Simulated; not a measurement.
# CoGe (P2_13): equation of state

Aim: the bulk modulus of CoGe (P2_13) from energies at several volumes around the relaxed one, with shape and atoms relaxed at each.

Program: an electronic-structure code. Level of theory: DFT PBE, scalar-relativistic, plane waves, PAW. These are calculated values, not measurements.

Spin polarisation is switched off on purpose; where the compound carries moments, volume, stiffness and gap are then not the real material's.

**1. The structure to begin with**

It takes space group P2_13 (No. 198, cubic). The conventional cell has a = 4.635 Å, b = 4.635 Å, c = 4.635 Å, α = 90.00°, β = 90.00°, γ = 90.00°. Co (site symmetry 3) has 7 Ge at 2.38 to 2.61 Å as nearest neighbours. Ge (site symmetry 3) has 7 Co at 2.38 to 2.61 Å as nearest neighbours.

Structure file:

```cif
data_structure
_symmetry_space_group_name_H-M 'P2_13'
_symmetry_Int_Tables_number 198
_cell_length_a 4.6352
_cell_length_b 4.6352
_cell_length_c 4.6352
_cell_angle_alpha 90.000
_cell_angle_beta 90.000
_cell_angle_gamma 90.000
_cell_volume 99.59
loop_
_atom_site_label
_atom_site_type_symbol
_atom_site_symmetry_multiplicity
_atom_site_Wyckoff_symbol
_atom_site_fract_x
_atom_site_fract_y
_atom_site_fract_z
_atom_site_occupancy
Co1 Co 4 a 0.13579 0.13579 0.13579 1
Ge1 Ge 4 a 0.83944 0.83944 0.83944 1
```

An earlier run at PBE left this cell at 12.448 Å³/atom and 0.03 GPa (8×8×8 mesh).

Volume factors to run: 0.980, 1.020, 0.960, 1.040.

**2. At 0.980 of the relaxed volume**

Input file input.yaml:

```yaml
crystal:
  lattice:
    - [4.6040807722, 0.0, 0.0]
    - [0.0, 4.6040807722, 0.0]
    - [0.0, 0.0, 4.6040807722]
  atoms:
    - { symbol: Co, position: [0.1357940525, 0.1357940525, 0.1357940525] }
    - { symbol: Co, position: [0.3642059475, 0.8642059475, 0.6357940525] }
    - { symbol: Co, position: [0.6357940525, 0.3642059475, 0.8642059475] }
    - { symbol: Co, position: [0.8642059475, 0.6357940525, 0.3642059475] }
    - { symbol: Ge, position: [0.839443823, 0.839443823, 0.839443823] }
    - { symbol: Ge, position: [0.660556177, 0.160556177, 0.339443823] }
    - { symbol: Ge, position: [0.339443823, 0.660556177, 0.160556177] }
    - { symbol: Ge, position: [0.160556177, 0.339443823, 0.660556177] }
basis:
  ecutwfc: 420
  ecutrho_ratio: 4
kpoints:
  mp_grid: { grid: [8, 8, 8] }
hamiltonian:
  xc: pbe
scf:
  occupations: { method: gaussian, width: 0.05 }
output:
  forces: true
  stress: true
  eigenvalues: true
relax:
  f_tol: 0.01
  max_steps: 40
```

Run with:

```bash
$ dft run input.yaml --threads 2 --pin off --max-ram 5120MiB --backend cpu --events-out ev --progress --plain --runs-dir out
```

The log of the run (excerpt; [...] marks lines left out):

```text
Warning: output.stress: scf.convergence.dr2_threshold = 1e-7 eV (the SCF's general default) is looser than the 8e-10 eV advised for a printed stress (1e-10 eV for each atom of the cell: 8). What an SCF threshold leaves in a stress goes as its square root, and in the free energy as the [...]
Warning: RAYON_NUM_THREADS=2 ignored (pool sized by the plan → 2); use --threads N
[...]
Pseudopotentials: kind: paw
Pseudopotential: Co, paw, valence charge 17, recommended cutoff 420 eV (normal), Co.paw
Pseudopotential: Ge, paw, valence charge 14, recommended cutoff 420 eV (normal), Ge.paw
Functional definition: PBE
[...]
Crystal: 8 atoms, lattice volume = 97.595 Å³
Basis set: ecut = 420 eV, 1935 PW (Γ), exchange–correlation on 64×64×64 points (8 copies of the dense FFT grid, shifted against one another)
Bands: 75, of which v1, the nominal top of the filled ones, is band 62 counted from 1 (61 counted from 0)
Symmetry: 12 space group operations
Space group: P213 (ITA 198), of the structure as read, at distance tolerance 4.6e-5 Å
k-points: 45 of 512 (time reversal used)
[...]
SCF iter   1: F=—  HF=-37686.065457 eV  |F-HF|=—  |Δ(HF+E_count)|=         —  Δρ=7.78e-3  dr2=1.22e-2  ethr=1.77e-3  ⟨swp⟩=5.7  Hψ=11045  notcnv=0  defer=56
[...]
relax step   1: F+E_penalty+E_count = -37686.06186215 eV  Δ(F+E_penalty+E_count) = +0.000e0 eV  max|allowed force component| = 4.366e-2 eV/Å  Δτ_max = 0.0000 Å  (6 SCF iters, dr2 threshold 2.50e-6 eV, accepted)
[...]
SCF converged after 6 iterations
Free energy (F): -37686.064510 eV
[...]
E sigma→0 (E₀):  -37686.063419 eV
Entropy (-TS):   -0.002181 eV (-0.273 meV/atom)
Fermi energy:    17.484609 eV
[...]
--- Forces (eV/Å), atoms counted from 1 ---
  atom   1  Co    -0.00364467    -0.00364467    -0.00364467
  atom   2  Co     0.00364467     0.00364467    -0.00364467
  atom   3  Co    -0.00364467     0.00364467     0.00364467
  atom   4  Co     0.00364467    -0.00364467     0.00364467
  atom   5  Ge     0.00988990     0.00988990     0.00988990
  atom   6  Ge    -0.00988990    -0.00988990     0.00988990
  atom   7  Ge     0.00988990    -0.00988990    -0.00988990
  atom   8  Ge    -0.00988990     0.00988990    -0.00988990
[...]
--- Stress (GPa, compression-positive) ---
        3.349483      -0.000000       0.000000
       -0.000000       3.349483       0.000000
        0.000000       0.000000       3.349483
  P = ⅓ Tr σ = 3.3495 GPa (33.495 kbar)
--- Band table (eV; the first three rows and the last of 45) ---
[...]
--- Relaxed structure (3 steps of the walk, 3 accepted, 0 SCFs on fresh bases) ---
  F+E_penalty+E_count = -37686.06450957 eV   max|allowed force component| = 9.890e-3 eV/Å
  atoms:
    - { symbol: Co, position: [0.1378958339953465, 0.1378958339953465, 0.1378958339953465] }
    - { symbol: Co, position: [0.36210416600465345, 0.8621041660046533, 0.6378958339953464] }
    - { symbol: Co, position: [0.6378958339953464, 0.36210416600465345, 0.8621041660046533] }
    - { symbol: Co, position: [0.8621041660046533, 0.6378958339953464, 0.36210416600465345] }
    - { symbol: Ge, position: [0.8398476259356668, 0.8398476259356668, 0.8398476259356668] }
    - { symbol: Ge, position: [0.660152374064333, 0.16015237406433305, 0.33984762593566686] }
    - { symbol: Ge, position: [0.33984762593566686, 0.660152374064333, 0.16015237406433305] }
    - { symbol: Ge, position: [0.16015237406433305, 0.33984762593566686, 0.660152374064333] }
```

Run time: 98 s. Hardware: 2 threads of Arm Neoverse N1, shared host; peak memory 0.54 GiB.

Relaxation path:

| step | energy from step 1 (meV/atom) | largest force component (eV/Å) |
| --- | --- | --- |
| 1 | 0.0 | 0.044 |
| 2 | -0.1 | 0.035 |
| 3 | -0.3 | 0.010 |

Step 1 is the start. The run keeps the 12 symmetry operations that it found, so it can't reach a distortion that breaks them.

In short: volume 12.199 Å³/atom, pressure 3.35 GPa, metallic.

**3. Scaling the volume by 1.020**

Edit input.yaml of step 2 so:

```diff
@@ -2,5 +2,5 @@
   lattice:
-    - [4.6040807722, 0.0, 0.0]
-    - [0.0, 4.6040807722, 0.0]
-    - [0.0, 0.0, 4.6040807722]
+    - [4.6658878894, 0.0, 0.0]
+    - [0.0, 4.6658878894, 0.0]
+    - [0.0, 0.0, 4.6658878894]
   atoms:
```

Run with:

```bash
$ dft run input.yaml --threads 2 --pin off --max-ram 5120MiB --backend cpu --events-out ev --progress --plain --runs-dir out
```

The log of the run (excerpt; [...] marks lines left out):

```text
Warning: output.stress: scf.convergence.dr2_threshold = 1e-7 eV (the SCF's general default) is looser than the 8e-10 eV advised for a printed stress (1e-10 eV for each atom of the cell: 8). What an SCF threshold leaves in a stress goes as its square root, and in the free energy as the [...]
Warning: RAYON_NUM_THREADS=2 ignored (pool sized by the plan → 2); use --threads N
[...]
[... 4 set-up lines as earlier in the session ...]
[...]
Crystal: 8 atoms, lattice volume = 101.579 Å³
Basis set: ecut = 420 eV, 1935 PW (Γ), exchange–correlation on 64×64×64 points (8 copies of the dense FFT grid, shifted against one another)
Bands: 75, of which v1, the nominal top of the filled ones, is band 62 counted from 1 (61 counted from 0)
[... 1 set-up line as earlier in the session ...]
Space group: P213 (ITA 198), of the structure as read, at distance tolerance 4.7e-5 Å
[...]
  atom   8  Ge     0.00025302    -0.00025302     0.00025302
[...]
--- Stress (GPa, compression-positive) ---
       -2.812185      -0.000000       0.000000
       -0.000000      -2.812185       0.000000
        0.000000      -0.000000      -2.812185
  P = ⅓ Tr σ = -2.8122 GPa (-28.122 kbar)
--- Band table (eV; the first three rows and the last of 45) ---
[...]
--- Relaxed structure (5 steps of the walk, 4 accepted, 0 SCFs on fresh bases) ---
  F+E_penalty+E_count = -37686.06728671 eV   max|allowed force component| = 2.530e-4 eV/Å
  atoms:
    - { symbol: Co, position: [0.1334578629582721, 0.1334578629582721, 0.1334578629582721] }
    - { symbol: Co, position: [0.3665421370417279, 0.8665421370417277, 0.633457862958272] }
    - { symbol: Co, position: [0.633457862958272, 0.3665421370417279, 0.8665421370417277] }
    - { symbol: Co, position: [0.8665421370417277, 0.633457862958272, 0.3665421370417279] }
    - { symbol: Ge, position: [0.838782154375208, 0.838782154375208, 0.838782154375208] }
    - { symbol: Ge, position: [0.661217845624792, 0.16121784562479194, 0.338782154375208] }
    - { symbol: Ge, position: [0.338782154375208, 0.661217845624792, 0.16121784562479194] }
    - { symbol: Ge, position: [0.16121784562479194, 0.338782154375208, 0.661217845624792] }
```

Run time: 2.7 min. Hardware: 2 threads of Arm Neoverse N1, shared host; peak memory 0.56 GiB.

Step by step:

| step | energy from step 1 (meV/atom) | largest force component (eV/Å) |
| --- | --- | --- |
| 1 | 0.0 | 0.040 |
| 2 | -0.1 | 0.033 |
| 3 | -0.4 | 0.017 |
| 4 | -0.3 | 0.021 |
| 5 | -0.4 | 0.000 |

Step 1 is the start. Step 4 was tried and not accepted.

This gives: volume 12.697 Å³/atom, pressure -2.81 GPa, no gap.

**4. Scaling the volume by 0.960**

Input file input.yaml:

```yaml
crystal:
  lattice:
    - [4.5725449827, 0.0, 0.0]
    - [0.0, 4.5725449827, 0.0]
    - [0.0, 0.0, 4.5725449827]
  atoms:
    - { symbol: Co, position: [0.137895834, 0.137895834, 0.137895834] }
    - { symbol: Co, position: [0.362104166, 0.862104166, 0.637895834] }
    - { symbol: Co, position: [0.637895834, 0.362104166, 0.862104166] }
    - { symbol: Co, position: [0.862104166, 0.637895834, 0.362104166] }
    - { symbol: Ge, position: [0.8398476259, 0.8398476259, 0.8398476259] }
    - { symbol: Ge, position: [0.6601523741, 0.1601523741, 0.3398476259] }
    - { symbol: Ge, position: [0.3398476259, 0.6601523741, 0.1601523741] }
    - { symbol: Ge, position: [0.1601523741, 0.3398476259, 0.6601523741] }
basis:
  ecutwfc: 420
  ecutrho_ratio: 4
kpoints:
  mp_grid: { grid: [8, 8, 8] }
hamiltonian:
  xc: pbe
scf:
  occupations: { method: gaussian, width: 0.05 }
output:
  forces: true
  stress: true
  eigenvalues: true
relax:
  f_tol: 0.01
  max_steps: 40
```

Run with:

```bash
$ dft run input.yaml --threads 2 --pin off --max-ram 5120MiB --backend cpu --events-out ev --progress --plain --runs-dir out
```

The log of the run (excerpt; [...] marks lines left out):

```text
Warning: output.stress: scf.convergence.dr2_threshold = 1e-7 eV (the SCF's general default) is looser than the 8e-10 eV advised for a printed stress (1e-10 eV for each atom of the cell: 8). What an SCF threshold leaves in a stress goes as its square root, and in the free energy as the [...]
Warning: RAYON_NUM_THREADS=2 ignored (pool sized by the plan → 2); use --threads N
[...]
[... 4 set-up lines as earlier in the session ...]
[...]
Crystal: 8 atoms, lattice volume = 95.604 Å³
Basis set: ecut = 420 eV, 1863 PW (Γ), exchange–correlation on 64×64×64 points (8 copies of the dense FFT grid, shifted against one another)
Bands: 75, of which v1, the nominal top of the filled ones, is band 62 counted from 1 (61 counted from 0)
[... 2 set-up lines as earlier in the session ...]
[...]
  atom   8  Ge    -0.00519079     0.00519079    -0.00519079
[...]
--- Stress (GPa, compression-positive) ---
        7.182180      -0.000000       0.000000
       -0.000000       7.182180       0.000000
        0.000000       0.000000       7.182180
  P = ⅓ Tr σ = 7.1822 GPa (71.822 kbar)
--- Band table (eV; the first three rows and the last of 45) ---
[...]
--- Relaxed structure (3 steps of the walk, 3 accepted, 0 SCFs on fresh bases) ---
  F+E_penalty+E_count = -37685.99954107 eV   max|allowed force component| = 5.191e-3 eV/Å
  atoms:
    - { symbol: Co, position: [0.13957837980427557, 0.13957837980427557, 0.13957837980427557] }
    - { symbol: Co, position: [0.36042162019572443, 0.8604216201957244, 0.6395783798042756] }
    - { symbol: Co, position: [0.6395783798042756, 0.36042162019572443, 0.8604216201957244] }
    - { symbol: Co, position: [0.8604216201957244, 0.6395783798042756, 0.36042162019572443] }
    - { symbol: Ge, position: [0.840416931773394, 0.840416931773394, 0.840416931773394] }
    - { symbol: Ge, position: [0.6595830682266061, 0.15958306822660587, 0.3404169317733942] }
    - { symbol: Ge, position: [0.3404169317733942, 0.6595830682266061, 0.15958306822660587] }
    - { symbol: Ge, position: [0.15958306822660587, 0.3404169317733942, 0.6595830682266061] }
```

Run time: 96 s. Hardware: 2 threads of Arm Neoverse N1, shared host; peak memory 0.54 GiB.

The steps of the relaxation:

| step | energy from step 1 (meV/atom) | largest force component (eV/Å) |
| --- | --- | --- |
| 1 | 0.0 | 0.037 |
| 2 | -0.1 | 0.030 |
| 3 | -0.3 | 0.005 |

Step 1 is the start. The run keeps the 12 symmetry operations that it found, so it can't reach a distortion that breaks them.

This gives: volume 11.950 Å³/atom, pressure 7.18 GPa, metallic.

**5. Volume × 1.040**

Input file input.yaml:

```yaml
crystal:
  lattice:
    - [4.6961867117, 0.0, 0.0]
    - [0.0, 4.6961867117, 0.0]
    - [0.0, 0.0, 4.6961867117]
  atoms:
    - { symbol: Co, position: [0.133457863, 0.133457863, 0.133457863] }
    - { symbol: Co, position: [0.366542137, 0.866542137, 0.633457863] }
    - { symbol: Co, position: [0.633457863, 0.366542137, 0.866542137] }
    - { symbol: Co, position: [0.866542137, 0.633457863, 0.366542137] }
    - { symbol: Ge, position: [0.8387821544, 0.8387821544, 0.8387821544] }
    - { symbol: Ge, position: [0.6612178456, 0.1612178456, 0.3387821544] }
    - { symbol: Ge, position: [0.3387821544, 0.6612178456, 0.1612178456] }
    - { symbol: Ge, position: [0.1612178456, 0.3387821544, 0.6612178456] }
basis:
  ecutwfc: 420
  ecutrho_ratio: 4
kpoints:
  mp_grid: { grid: [8, 8, 8] }
hamiltonian:
  xc: pbe
scf:
  occupations: { method: gaussian, width: 0.05 }
output:
  forces: true
  stress: true
  eigenvalues: true
relax:
  f_tol: 0.01
  max_steps: 40
```

Run with:

```bash
$ dft run input.yaml --threads 2 --pin off --max-ram 5120MiB --backend cpu --events-out ev --progress --plain --runs-dir out
```

The log of the run (excerpt; [...] marks lines left out):

```text
Warning: output.stress: scf.convergence.dr2_threshold = 1e-7 eV (the SCF's general default) is looser than the 8e-10 eV advised for a printed stress (1e-10 eV for each atom of the cell: 8). What an SCF threshold leaves in a stress goes as its square root, and in the free energy as the [...]
Warning: RAYON_NUM_THREADS=2 ignored (pool sized by the plan → 2); use --threads N
[...]
[... 4 set-up lines as earlier in the session ...]
[...]
Crystal: 8 atoms, lattice volume = 103.570 Å³
Basis set: ecut = 420 eV, 2007 PW (Γ), exchange–correlation on 64×64×64 points (8 copies of the dense FFT grid, shifted against one another)
Bands: 75, of which v1, the nominal top of the filled ones, is band 62 counted from 1 (61 counted from 0)
[... 2 set-up lines as earlier in the session ...]
[...]
  atom   8  Ge     0.00032213    -0.00032213     0.00032213
[...]
--- Stress (GPa, compression-positive) ---
       -5.219948      -0.000000       0.000000
       -0.000000      -5.219948       0.000000
        0.000000       0.000000      -5.219948
  P = ⅓ Tr σ = -5.2199 GPa (-52.199 kbar)
--- Band table (eV; the first three rows and the last of 45) ---
[...]
--- Relaxed structure (5 steps of the walk, 5 accepted, 0 SCFs on fresh bases) ---
  F+E_penalty+E_count = -37686.01691376 eV   max|allowed force component| = 3.221e-4 eV/Å
  atoms:
    - { symbol: Co, position: [0.1308113049382756, 0.1308113049382756, 0.1308113049382756] }
    - { symbol: Co, position: [0.36918869506172436, 0.8691886950617245, 0.6308113049382755] }
    - { symbol: Co, position: [0.6308113049382755, 0.36918869506172436, 0.8691886950617245] }
    - { symbol: Co, position: [0.8691886950617245, 0.6308113049382755, 0.36918869506172436] }
    - { symbol: Ge, position: [0.8380061046466026, 0.8380061046466026, 0.8380061046466026] }
    - { symbol: Ge, position: [0.6619938953533973, 0.16199389535339737, 0.3380061046466026] }
    - { symbol: Ge, position: [0.3380061046466026, 0.6619938953533973, 0.16199389535339737] }
    - { symbol: Ge, position: [0.16199389535339737, 0.3380061046466026, 0.6619938953533973] }
```

Wall time 2.8 min (2 threads of Arm Neoverse N1, shared host); peak memory 0.56 GiB.

How the relaxation went:

| step | energy from step 1 (meV/atom) | largest force component (eV/Å) |
| --- | --- | --- |
| 1 | 0.0 | 0.043 |
| 2 | -0.2 | 0.035 |
| 3 | -0.4 | 0.020 |
| 4 | -0.5 | 0.000 |
| 5 | -0.5 | 0.000 |

Step 1 is the start. The run keeps the 12 symmetry operations that it found, so it can't reach a distortion that breaks them.

Result: volume 12.946 Å³/atom, pressure -5.22 GPa, a metal on this mesh.

**6. Energy and pressure against volume**

Energies have the smearing extrapolated to zero and count from the lowest point.

| volume (Å³/atom) | energy (meV/atom) | pressure (GPa) | gap (eV) |
| --- | --- | --- | --- |
| 11.950 | 10.69 | 7.18 | metal |
| 12.199 | 2.57 | 3.35 | metal |
| 12.448 | 0.00 | 0.03 | metal |
| 12.697 | 2.22 | -2.81 | metal |
| 12.946 | 8.52 | -5.22 | metal |

volume (Å³/atom), energy (meV/atom) and a bar:
```
    11.95       10.7 ##############################
    12.20        2.6 #######
    12.45        0.0 
    12.70        2.2 ######
    12.95        8.5 ########################
```

**7. Summary of results**

```
          quantity           value
                V0  12.451 Å³/atom
                B0         153 GPa
               B0′             6.7
scatter of the fit  0.003 meV/atom
```

**Reading.** The fitted minimum lies at 12.45 Å³/atom, and the bulk modulus is 153 GPa. One per cent of compression takes about 1.5 GPa. These are values at 0 K without zero-point motion. Spin polarisation wasn't allowed in this run.
